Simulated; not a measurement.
## Two runs on Tl

The cell is COD entry 9008555, as deposited and not checked against the literature; nothing was relaxed. The listed cell was then made from it by scaling, straining or moving an atom.

First run: DFT, PBE, all-electron PAW with datasets made for the crystal, scalar-relativistic.

Command: `dft run input.yaml --threads 1 --pin off --max-ram 2048MiB --backend cpu --events-out ev --progress --plain --runs-dir out` The run took 18 s on 1 thread of Arm Neoverse V1 (shared host), peak memory 0.41 GiB.

```yaml
crystal:
  lattice:
    - [-1.92159, 1.941, 1.941]
    - [1.941, -1.92159, 1.941]
    - [1.941, 1.941, -1.92159]
  atoms:
    - { symbol: Tl, position: [0.0, 0.0, 0.0] }
kpoints:
  mp_grid: { grid: [13, 13, 13] }
scf:
  occupations: { method: fermi_dirac, width: 0.05 }
hamiltonian:
  xc: pbe
  pseudopotentials: { kind: all_electron, datasets: crystal }
output:
  forces: true
  stress: true
  eigenvalues: true
  efg: { contact_densities: true }
```

Result: converged; pressure 2.29 GPa; 7 SCF iterations.

Spin–orbit coupling is left out, though it moves levels of the heavy atoms by tenths of an eV or more.

The input is then changed:

```diff
@@ -9,5 +9,5 @@
   mp_grid: { grid: [13, 13, 13] }
 scf:
-  occupations: { method: fermi_dirac, width: 0.05 }
+  occupations: { method: fermi_dirac, width: 0.3 }
 hamiltonian:
   xc: pbe
```

Problem. What does the second run give?

Solution. It converged; energy at zero smearing -2.0 meV/atom from the first run; pressure 2.70 GPa; 7 SCF iterations.

The results part of its log:

```
SCF 1 converged in 7 iterations: F = -550776.275092 eV  dr2 = 2.95e-8
  Residual-converged pass: ⟨swp⟩=3.2  Hψ=5886  notcnv=0  max |occ|·‖R‖ = 3.7e-6 eV (tolerance 3.7e-6 eV)  dr2=2.95e-8  dr2_onsite=5.18e-9  max |Δocc| = 3.6e-8
  greatest PAW one-centre occupation: 0.960 electrons in one spin orbital (limit 2), on the Tl atom at site 0 (counted from 0), in its partial waves of l = 2
SCF converged after 7 iterations
Free energy (F): -550776.275092 eV
Harris-Foulkes:  -550776.275092 eV  (|F-HF|=3.14e-8)
Internal energy: -550776.129677 eV  (E = F + TS)
E sigma→0 (E₀):  -550776.202384 eV
Entropy (-TS):   -0.145414 eV (-145.414 meV/atom)
Past the cutoff: the bands carry plane waves up to 1.75 times it, of which those up to 1.5 times it add -0.000320 eV an atom, each by itself; the spheres take 0.000589 eV an atom off the energy for waves past 1.75 times it
By the cutoff:   a pressure is off by up to 0.008 GPa (1.2 times the spheres' own share and the shells' term, over an atom's volume, and 0.004 GPa: a bound that held against runs at twice the plane waves)
Past the cutoffs: a stress includes 0.0005 GPa for waves and charges beyond them, in addition to the slope of what the spheres take
In the spheres:  the bands' charges fall short by 3.9e-6 e at most (sound up to 1e-3)
Fermi energy:    15.242881 eV
--- Per-component energies (eV) ---
  The terms above E_closure are by the made datasets' own strengths, without shells solved beside the bands.
--- Forces (eV/Å), atoms counted from 1 ---
  atom   1  Tl     0.00000000     0.00000000    -0.00000000
  max |Σ_I F_I| component: 5.14e-33 eV/Å
--- Stress (GPa, compression-positive) ---
        2.699500      -0.133579      -0.133579
       -0.133579       2.699500      -0.133579
       -0.133579      -0.133579       2.699500
  P = ⅓ Tr σ = 2.6995 GPa (26.995 kbar)
--- PAW observables at the nuclei: V_zz in 10²¹ V/m², potentials from the cell's mean, atoms counted from 1 ---
  atom   1  Tl V_zz =    +1.185331   η = 0.0000   by run symmetry: allowed
            electrostatic potential = -17135.394103 V   contact ρ = 15273816.558641 e/Å³
--- Band table (eV; the first three rows and the last of 231) ---
  k-point 0: bands = ["3.5432", "3.5432", "3.5853", "3.9672", "3.9672", "5.3210", "25.6179", "25.8875", "25.8875", "27.4470"]
  k-point 1: bands = ["3.5335", "3.5567", "3.6128", "3.9572", "3.9673", "5.4517", "24.2904", "25.3235", "25.5688", "27.0065"]
  k-point 2: bands = ["3.5065", "3.5684", "3.7058", "3.9336", "3.9680", "5.8519", "21.7588", "24.2804", "24.7788", "26.3957"]
  k-point 230: bands = ["3.3724", "3.3804", "4.1358", "4.1676", "4.1716", "13.2305", "16.6776", "16.7007", "16.7922", "21.6717"]
```
